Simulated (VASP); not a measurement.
Set up this calculation in VASP 6.6.1, as the native input.

| Quantity | Value |
| --- | --- |
| Task | single point |
| Functional | PBE |
| Potentials or basis | VASP PAW PBE potentials, release 64 (Al, Pt) |
| Cutoff | 520 eV |
| k mesh | 6 × 6 × 6 |
| Occupations | gaussian, width 0.1 eV |
| Spin | no spin polarisation |
| Dipole correction | no |
| Further INCAR settings | ALGO = Normal; EDIFF = 1e-06; NBANDS = 24 |

The structure of AlPt3 lies in POSCAR:

```
AlPt3
1.0
    3.6789478570      0.0000000000      0.0000000000
    0.0000000000      3.6789478570      0.0000000000
    0.0000000000      0.0000000000      3.6789478570
Al Pt
1 3
Direct
    0.0000000000      0.0000000000      0.0000000000
    0.0000000000      0.5000000000      0.5000000000
    0.5000000000      0.0000000000      0.5000000000
    0.5000000000      0.5000000000      0.0000000000
```

The cell isn't the ideal one: Sc replaced by Al, lengths x 0.949, strained and moved within the space group.

The input as run:

INCAR

```
PREC = Accurate
ENCUT = 520
EDIFF = 1E-6
ISMEAR = 0
SIGMA = 0.1
LREAL = F
LASPH = T
NELM = 60
ALGO = Normal
ISIF = 2
LWAVE = F
LCHARG = F
GGA = PE
NBANDS = 24
```

KPOINTS

```
Automatic mesh
0
Gamma
  6 6 6
```

Potentials or basis: VASP PAW PBE potentials, release 64 (Al, Pt).

Launch:

```sh
$ cat potpaw_PBE.64/Al/POTCAR potpaw_PBE.64/Pt/POTCAR > POTCAR
$ mpirun -np 1 vasp_std > vasp.out
```

It gave:

```json
{
  "Pressure": "68.9 GPa",
  "Band gap on the k mesh": "none (metal or under the smearing width)"
}
```

Caveat: the cell as given lies far from equilibrium; so large a pressure means that the cell lies far from this level's equilibrium, or that cutoff or potentials fall short.

It took 8.3 s on 1 thread of Intel(R) Xeon(R) 6975P-C (Granite Rapids), on a shared host, peak memory 0.16 GiB.
